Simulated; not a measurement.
# CuTe: the band gap up the ladder of functionals, part 2 of 2

Plane waves, PAW; the cell is fixed at the r2SCAN+rVV10 geometry.

## Step 3: r2SCAN

The levels are read at the listed k-points alone.

input.yaml reads:

```yaml
crystal:
  lattice:
    - [3.1484232162, 0.0, 0.0]
    - [0.0, 3.9940359276, 0.0]
    - [0.0, 0.0, 7.1698051174]
  atoms:
    - { symbol: Cu, position: [0.0, 0.5, 0.4599830626] }
    - { symbol: Cu, position: [0.5, 0.0, 0.5400169374] }
    - { symbol: Te, position: [0.0, 0.0, 0.2295539] }
    - { symbol: Te, position: [0.5, 0.5, 0.7704461] }
kpoints:
  mp_grid: { grid: [8, 6, 4] }
  band_path:
    path:
      - [0.0, 0.0, 0.0]
      - [0.5, 0.0, 0.0]
      - [0.5, 0.5, 0.0]
      - [0.0, 0.5, 0.0]
      - [0.0, 0.0, 0.5]
      - [0.5, 0.0, 0.5]
      - [0.5, 0.5, 0.5]
      - [0.0, 0.5, 0.5]
      - [0.0, 0.5, 0.15]
    npoints: 1
hamiltonian:
  xc: r2scan
scf:
  occupations: { method: fermi_dirac, width: 0.02 }
  n_extra_bands: 5
output:
  forces: true
  stress: true
  eigenvalues: true
  write_density: true
  write_potential: true
  elf: true
  volumetric_format: npy
```

Command:

```sh
> dft run input.yaml --threads 4 --pin off --max-ram 7372MiB --backend cpu --events-out ev --progress --plain --runs-dir out
```

What it wrote:

```text
Warning: RAYON_NUM_THREADS=4 ignored (pool sized by the plan → 4); use --threads N
scf.n_extra_bands = 5 over 35 filled bands (N_el = 70.0): the run solves 40 bands
Engine: dft, x86_64-unknown-linux-gnu
Pseudopotentials: kind: paw
Pseudopotential: Cu, paw, valence charge 19, recommended cutoff 500 eV (meta_gga), Cu.paw
Pseudopotential: Te, paw, valence charge 16, recommended cutoff 500 eV (meta_gga), Te.paw
Functional definition: r2SCAN
  parameter k0 = 0.174
  parameter k1 = 0.065
  parameter a1 = 4.9479
  exchange = r2scan_x(k0 = k0, k1 = k1, a1 = a1)
  correlation = r2scan_c
Crystal: 4 atoms, lattice volume = 90.160 Å³
Basis set: ecut = 500 eV, 2295 PW (Γ), exchange–correlation on 96×120×216 points (64 copies of the dense FFT grid, shifted against one another)
Bands: 40, of which v1, the nominal top of the filled ones, is band 35 counted from 1 (34 counted from 0)
Symmetry: 8 space group operations
Space group: Pmmn (ITA 59), of the structure as read, at distance tolerance 4.5e-5 Å
k-points: 60 of 192
Non-local potential: Cu, projectors of the file, l = 0: 3, l = 1: 2, l = 2: 3, l = 3: 1
Non-local potential: Te, projectors of the file, l = 0: 2, l = 1: 2, l = 2: 2, l = 3: 2
PAW form: soft (Blöchl's): semilocal exchange-correlation on the pseudo side does not see the compensation charge
PAW frozen core: Cu, regenerated for the run's functional (the file was generated under x = pbe(κ = 0.804, μ = 0.2195149727645171), c = pbe(β = 0.06672455060314922))
PAW frozen core: Te, regenerated for the run's functional (the file was generated under x = pbe(κ = 0.804, μ = 0.2195149727645171), c = pbe(β = 0.06672455060314922))
PAW one-centre angular grid: Cu, 590 points (default); XC on 160 Gauss nodes
PAW one-centre angular grid: Te, 590 points (default); XC on 160 Gauss nodes
Initial density: superposition of atomic densities (neutral atoms: chi_scale 0, normalization atom), corrected by the library's trained network
Initial wavefunctions: pseudopotential atomic-orbital guess
Functional: x = r2scan, c = r2scan; τ floored in thin density (d = 2e-4 eV/Å³)
SCF iter   1: F=—  HF=-27252.499895 eV  |F-HF|=—  |Δ(HF+E_count)|=         —  Δρ=2.47e-2  dr2=3.24e-1  dr2_τ=3.72e-3  ethr=1.77e-3  ⟨swp⟩=7.2  Hψ=9692  notcnv=0
preconditioner: auto → LDOS  [metal: Δε(μ)=0.009 eV  Ē_g=8.156 eV  σ=0.020 eV  W_gap=0.12  n_scr=24 (ndim 8)  ℏωp=22.8 eV  f_vac=0.100  D(μ)=2.11/eV (n_scr^D=12)  β→1.0]
SCF iter   2: F=—  HF=-27252.582402 eV  |F-HF|=—  |Δ(HF+E_count)|=   8.25e-2  Δρ=2.34e-2  dr2=3.57e-1  dr2_τ=2.64e-3  ethr=4.63e-4  ⟨swp⟩=3.0  Hψ=5411  notcnv=0  defer=52
SCF iter   3: F=—  HF=-27252.468468 eV  |F-HF|=—  |Δ(HF+E_count)|=   1.14e-1  Δρ=3.03e-3  dr2=3.75e-2  dr2_τ=5.50e-4  ethr=4.63e-4  ⟨swp⟩=2.2  Hψ=3448  notcnv=0  defer=52
SCF iter   4: F=—  HF=-27252.463469 eV  |F-HF|=—  |Δ(HF+E_count)|=   5.00e-3  Δρ=2.18e-3  dr2=4.82e-3  dr2_τ=6.69e-5  ethr=5.35e-5  ⟨swp⟩=3.0  Hψ=4151  notcnv=0  defer=52
SCF iter   5: F=—  HF=-27252.463012 eV  |F-HF|=—  |Δ(HF+E_count)|=   4.57e-4  Δρ=8.54e-4  dr2=4.50e-4  dr2_τ=3.72e-6  ethr=6.89e-6  ⟨swp⟩=2.1  Hψ=3450  notcnv=0  defer=52
SCF iter   6: F=—  HF=-27252.462950 eV  |F-HF|=—  |Δ(HF+E_count)|=   6.14e-5  Δρ=1.89e-4  dr2=2.27e-5  dr2_τ=2.38e-7  ethr=6.42e-7  ⟨swp⟩=2.0  Hψ=3092  notcnv=0  defer=52
SCF iter   7: F=—  HF=-27252.462952 eV  |F-HF|=—  |Δ(HF+E_count)|=   1.37e-6  Δρ=1.66e-5  dr2=1.74e-7  dr2_τ=8.88e-9  ethr=3.25e-8  ⟨swp⟩=2.0  Hψ=3302  notcnv=0  defer=52
SCF iter   8: F=-27252.462952 eV  HF=-27252.462952 eV  |F-HF|=7.16e-8  |Δ(HF+E_count)|=   3.08e-7  Δρ=9.69e-6  dr2=8.61e-8  dr2_τ=1.61e-9  ethr=1.43e-10  ⟨swp⟩=12.2  Hψ=18095  notcnv=0
SCF 1 converged in 8 iterations: F = -27252.462952 eV  dr2 = 8.61e-8
NSCF: frozen V_eff on 9 k-points
SCF converged after 8 iterations
Free energy (F): -27252.462952 eV
Harris-Foulkes:  -27252.462952 eV  (|F-HF|=7.16e-8)
Internal energy: -27252.460101 eV  (E = F + TS)
E sigma→0 (E₀):  -27252.461527 eV
Entropy (-TS):   -0.002851 eV (-0.713 meV/atom)
Fermi energy:    10.819094 eV
--- Per-component energies (eV) ---
  E_band       = -1474.341785
  E_kinetic    = 961.086109
  E_local      = -16029.663852  (includes V_loc(G=0)·N_el)
  E_nonlocal   = 181.746077
  E_hartree    = 7817.997306
  E_xc         = -396.702023
  E_vxc        = -470.697390  (∫ρ·V_xc dr)
  E_paw        = -12739.516367  (= ΣΔE_a)
  E_vpaw       = -1784.162757  (= ΣTr[D̂ρ^β])
  E_aug_tail   = 0.000212  (compensation charges beyond the density's cutoff)
  E_vtau       = 31.314242  (kinetic-family band-sum trace: ∫τ·v_τ [+ j·A + Jᵃ·Aᵃ] dr)
  E_ewald      = -7047.375059
  E_core_change = -0.032505  (= ΣΔE_core)
  E_smearing   = -0.002851  (= −TS)
  E_closure    = -0.000000  (closes the sum)
  Σ components = -27252.462952   (vs F -27252.462952, Δ=0.00e0)
--- Forces (eV/Å), atoms counted from 1 ---
  atom   1  Cu     0.00000000    -0.00000000    -0.00363463
  atom   2  Cu     0.00000000     0.00000000     0.00363463
  atom   3  Te     0.00000000     0.00000000     0.01293163
  atom   4  Te     0.00000000    -0.00000000    -0.01293163
  max |Σ_I F_I| component: 1.73e-18 eV/Å
--- Stress (GPa, compression-positive) ---
        1.150911       0.000000      -0.000000
        0.000000       1.251506       0.000000
       -0.000000       0.000000       1.144025
  P = ⅓ Tr σ = 1.1821 GPa (11.821 kbar)
--- Band table (eV; the first three rows and the last of 60) ---
  k-point 0: bands = ["-105.5584", "-105.5513", "-61.4477", "-61.4249", "-61.4215", "-61.3969", "-61.3519", "-61.3233", "-27.2454", "-27.2454", "-27.1656", "-27.1647", "-27.1458", "-27.1455", "-27.0743", "-27.0725", "-27.0655", "-27.0652", "-2.8402", "-1.8733", "3.9661", "6.3455", "6.5209", "7.3061", "7.6355", "7.6501", "7.6523", "7.7625", "8.2492", "8.4870", "8.6566", "9.0314", "9.6718", "11.1226", "12.8035", "12.9266", "13.9587", "14.2375", "15.0821", "16.0926"]
  k-point 1: bands = ["-105.5584", "-105.5513", "-61.4477", "-61.4249", "-61.4215", "-61.3969", "-61.3519", "-61.3233", "-27.2454", "-27.2454", "-27.1656", "-27.1647", "-27.1458", "-27.1455", "-27.0743", "-27.0725", "-27.0655", "-27.0653", "-2.7428", "-2.0258", "4.3221", "6.1309", "6.4861", "7.3061", "7.4623", "7.6981", "7.7600", "7.8525", "8.2492", "8.4867", "8.7220", "9.0314", "9.1080", "10.8621", "12.9105", "13.6655", "14.0694", "14.1097", "15.5466", "15.7469"]
  k-point 2: bands = ["-105.5584", "-105.5513", "-61.4477", "-61.4249", "-61.4215", "-61.3969", "-61.3519", "-61.3233", "-27.2454", "-27.2454", "-27.1655", "-27.1647", "-27.1457", "-27.1456", "-27.0742", "-27.0726", "-27.0654", "-27.0654", "-2.5785", "-2.2426", "4.8921", "5.6795", "6.4546", "7.3061", "7.3743", "7.7550", "7.7576", "7.9930", "8.2493", "8.4872", "8.6482", "8.8066", "9.0314", "10.6076", "13.0548", "13.8671", "14.0352", "14.4310", "15.8116", "16.0771"]
  k-point 59: bands = ["-105.5547", "-105.5547", "-61.4284", "-61.4284", "-61.4229", "-61.4229", "-61.3353", "-61.3353", "-27.1882", "-27.1882", "-27.1687", "-27.1687", "-27.1630", "-27.1630", "-27.0725", "-27.0725", "-27.0595", "-27.0595", "0.2797", "0.2797", "4.9350", "4.9350", "6.7192", "6.7192", "7.2379", "7.2379", "7.5272", "7.5272", "7.9575", "7.9575", "8.5754", "8.5754", "8.8868", "8.8868", "9.3526", "9.3526", "14.5893", "14.5893", "14.8096", "14.8096"]
```

Wall time 6.7 s (4 threads of Intel Xeon Platinum 8488C (Sapphire Rapids), shared host); peak memory 0.75 GiB.

Band energies at the special points (eV, zero at the top of v, the last band that the electrons fill by count):

```
point    v−1      v      c    c+1
    Γ  -2.91  -1.23  -1.10  -0.07
    X  -4.57  -2.53  -2.53   0.18
    S  -4.94  -4.89  -4.89  -0.53
    Y  -5.35   0.00   0.00   1.06
    Z  -3.42  -0.98  -0.16   0.01
    U  -3.96  -2.52  -2.52  -1.36
```

With r2SCAN the last filled band overlaps the next by 4.89 eV, so there is no gap.

Density in a lattice plane of the grid's cell (edges 3.15 and 7.17 Å, at 0.000 of the third edge), which holds Cu and Te.

Values in e/Å³, 12 rows by 6 columns:
```
 0.02  0.02  0.03  0.02  0.03  0.02
 0.02  0.03  0.05  0.07  0.05  0.03
 0.03  0.05  0.09  0.09  0.09  0.05
 0.05  0.10  0.28  0.56  0.28  0.10
 0.09  0.24  4.42 28.08  4.42  0.24
 0.13  0.28  4.83 31.94  4.83  0.28
 0.29  0.29  0.37  0.64  0.37  0.29
 1.61  0.74  0.32  0.18  0.32  0.74
16.25  5.42  0.50  0.25  0.50  5.42
 7.80  2.43  0.41  0.18  0.41  2.43
 0.54  0.37  0.15  0.08  0.15  0.37
 0.09  0.07  0.04  0.03  0.04  0.07
```
Columns run along the first of these edges and rows up along the second, over one cell in 6 and 12 even steps from the bottom left corner. Atoms in the plane (fractional): Cu at (0.50, 0.54), Te at (0.00, 0.23).

ELF in the same plane.

Values, 12 rows by 6 columns:
```
0.02 0.02 0.02 0.03 0.02 0.02
0.01 0.03 0.07 0.09 0.07 0.03
0.03 0.08 0.17 0.21 0.17 0.08
0.07 0.14 0.15 0.16 0.15 0.14
0.12 0.15 0.28 0.70 0.28 0.15
0.21 0.14 0.28 0.74 0.28 0.14
0.52 0.39 0.15 0.16 0.15 0.39
0.33 0.41 0.46 0.29 0.46 0.41
0.01 0.16 0.46 0.41 0.46 0.16
0.08 0.36 0.56 0.39 0.56 0.36
0.66 0.70 0.57 0.18 0.57 0.70
0.60 0.41 0.10 0.03 0.10 0.41
```
Columns run along the first of these edges and rows up along the second, over one cell in 6 and 12 even steps from the bottom left corner. Atoms in the plane (fractional): Cu at (0.50, 0.54), Te at (0.00, 0.23).

Both are smooth fields of the valence electrons: close to the nuclei they are not physical.

Maxima of ELF outside the ion cores: 0.77 beside Te, off the lines to its neighbours, 1.3 Å from Te.

## Step 4: Single point with HSE06

input.yaml, as its differences from that of step 3:

```diff
@@ -11,17 +11,5 @@
 kpoints:
-  mp_grid: { grid: [8, 6, 4] }
-  band_path:
-    path:
-      - [0.0, 0.0, 0.0]
-      - [0.5, 0.0, 0.0]
-      - [0.5, 0.5, 0.0]
-      - [0.0, 0.5, 0.0]
-      - [0.0, 0.0, 0.5]
-      - [0.5, 0.0, 0.5]
-      - [0.5, 0.5, 0.5]
-      - [0.0, 0.5, 0.5]
-      - [0.0, 0.5, 0.15]
-    npoints: 1
+  mp_grid: { grid: [6, 4, 4] }
 hamiltonian:
-  xc: r2scan
+  xc: hse06
 scf:
```

Command:

```sh
> dft run input.yaml --threads 4 --pin off --max-ram 7372MiB --backend cpu --events-out ev --progress --plain --runs-dir out
```

What it wrote (excerpt; [...] marks lines left out):

```text
Warning: output.stress: scf.convergence.dr2_threshold = 1e-7 eV (the SCF's general default) is looser than the 4e-10 eV advised for a printed stress (1e-10 eV for each atom of the cell: 4). What an SCF threshold leaves in a stress goes as its square root, and in the free energy as the [...]
Warning: output.stress: scf.exx.energy_threshold = 1e-6 eV is looser than the 4e-8 eV advised for a stress under a hybrid functional (1e-8 eV for each atom of the cell: 4). Every SCF of the exchange loop can meet its threshold on dr2 while the loop round them stops early: no threshold on [...]
Warning: RAYON_NUM_THREADS=4 ignored (pool sized by the plan → 4); use --threads N
scf.n_extra_bands = 5 over 35 filled bands (N_el = 70.0): the run solves 40 bands
[...]
[... 3 set-up lines as earlier in the session ...]
Functional definition: HSE06
[...]
Crystal: 4 atoms, lattice volume = 90.160 Å³
Basis set: ecut = 420 eV, 1777 PW (Γ), exchange–correlation on 48×54×96 points (8 copies of the dense FFT grid, shifted against one another)
[...]
SCF iter   3: F=-27217.452452 eV  HF=-27217.452452 eV  |F-HF|=1.47e-9  |Δ(HF+E_count)|=  8.95e-10  Δρ=1.25e-6  dr2=1.60e-9  ethr=7.70e-12  ⟨swp⟩=3.1  Hψ=3218  notcnv=0  defer=4
[...]
hybrid outer 3: dexx = +5.261e-9 eV, tail = 4.40e-9 eV, Δε = 3.57e-4 eV (about 9.83e-5 eV left of the loop's levels), ΔF = 1.29e-4 eV/Å (tail 3.97e-4)
hybrid SCF converged: 3 outer / 21 inner (+9 warm-up), last move |dexx| = 5.26e-9 eV, tail = 4.40e-9 eV
Stability not checked: this state was not tested for a lower state beside it, because the functional holds exact exchange (a hybrid, or Hartree-Fock), whose exchange loop this test does not read (fock_operator; see scf.lower_state_search)
Free energy (F): -27217.452452 eV
Frozen-core exchange: fock
[...]
E sigma→0 (E₀):  -27217.451452 eV
Entropy (-TS):   -0.002000 eV (-0.500 meV/atom)
Fermi energy:    10.793422 eV
[...]
--- Forces (eV/Å), atoms counted from 1 ---
  atom   1  Cu     0.00000000    -0.00000000    -0.04257358
  atom   2  Cu     0.00000000     0.00000000     0.04257358
  atom   3  Te     0.00000000     0.00000000     0.02900045
  atom   4  Te     0.00000000    -0.00000000    -0.02900045
[...]
--- Stress (GPa, compression-positive) ---
        2.056902       0.000000      -0.000000
        0.000000       2.333913       0.000000
       -0.000000       0.000000       0.634170
  P = ⅓ Tr σ = 1.6750 GPa (16.750 kbar)
--- Band table (eV; the first three rows and the last of 36) ---
[...]
```

Run time: 47 s. Hardware: 4 threads of Intel Xeon Platinum 8488C (Sapphire Rapids), shared host; peak memory 3 GiB.

HSE06: no gap; the band counted as the lowest empty one dips 5.80 eV below the top of the last filled one among the points of the k mesh.

## Step 5: The ladder

The summary covers parts 1 to 2.

| level | gap (eV) | kind | from PBE (eV) |
| --- | --- | --- | --- |
| PBE | -4.63 | overlap | 0 |
| r2SCAN | -4.89 | overlap | -0.26 |
| HSE06 | -5.80 | overlap, mesh only | -1.17 |

Meshes: PBE 8×6×4, r2SCAN 8×6×4, HSE06 6×4×4. Gaps marked «mesh only» don't see the path that PBE's does.

Every level leaves the bands touching or overlapping. Spin-orbit coupling is left out, though the cell holds Te (Z = 52); in an element this heavy it can shift bands and gaps by tenths of an eV.
